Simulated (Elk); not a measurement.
Runs of Elk 11.2.3 (patched build) on CuI (Marshite). It takes space group F-43m (No. 216, cubic). Conventional cell: a = 6.063 Å, b = 6.063 Å, c = 6.063 Å, α = 90.00°, β = 90.00°, γ = 90.00°. I (site symmetry -43m) is surrounded by 4 Cu at 2.63 Å. Around Cu (site symmetry -43m) lie 4 I at 2.63 Å. 

```tsv
task	level	potentials or basis	band path	tasks	muffin-tin radii	gmaxvr	lmaxapw	rgkmax	gap on the mesh (eV)
band structure	PBEsol	APW+lo	G-X-W-K-G-L-U-W-L-K	[0, 21]	I 2.41, Cu 2.23 bohr	14	9	8	(b)
single point	PBEsol	APW+lo converged	-	[0, 33, 43, 53]	Cu 2.23, I 2.42 bohr	20	10	10	1.01
single point	PBE	APW+lo	-	[0]	I 2.42, Cu 2.23 bohr	14	9	8	1.11
band structure	TB-mBJ	APW+lo	G-X-W-K-G-L-U-W-L-K	[0, 21]	I 2.41, Cu 2.23 bohr	14	9	8	2.27
band structure	LDA	APW+lo	G-X-W-K-G-L-U-W-L-K	[0, 21]	I 2.41, Cu 2.23 bohr	14	9	8	0.94
single point	PBE	APW+lo converged	-	[0, 33, 43, 53]	I 2.42, Cu 2.23 bohr	20	10	10	(a)
band structure	TB-mBJ	APW+lo	G-X-W-K-G-L-U-W-L-K	[0, 21]	Cu 2.23, I 2.41 bohr	14	9	8	2.27
```

Alike in all rows: no spin polarisation; cell as given; k mesh 8 × 8 × 8; smearing fermi-dirac 0.05 eV.

Task: Estimate the missing entries.

Result: (a) 1.12; (b) 1.00.

Caveats: spin-orbit coupling is left out, which moves the levels of the heavy elements; this is a model potential without an energy functional, so only levels have meaning (some runs).

A k mesh can miss the band edges, and the runs leave out spin-orbit coupling on I.

Not every run made on this cell is shown here.

Wall times with 2 atoms in the input: LDA band structure, 19 s on 4 threads; PBEsol band structure, 22 s on 4 threads; PBE single point (2 runs), 22 s to 2.4 min each on 4 threads; PBEsol single point, 3 min on 4 threads; TB-mBJ band structure (2 runs), 2.8 to 5 min each on 2 to 4 threads. They ran on AMD EPYC 7571 or Arm Neoverse V1. Launch command of the longest: `OMP_NUM_THREADS=2 elk`. This isn't a like-for-like benchmark. The hosts were shared with other jobs, which can slow a run.
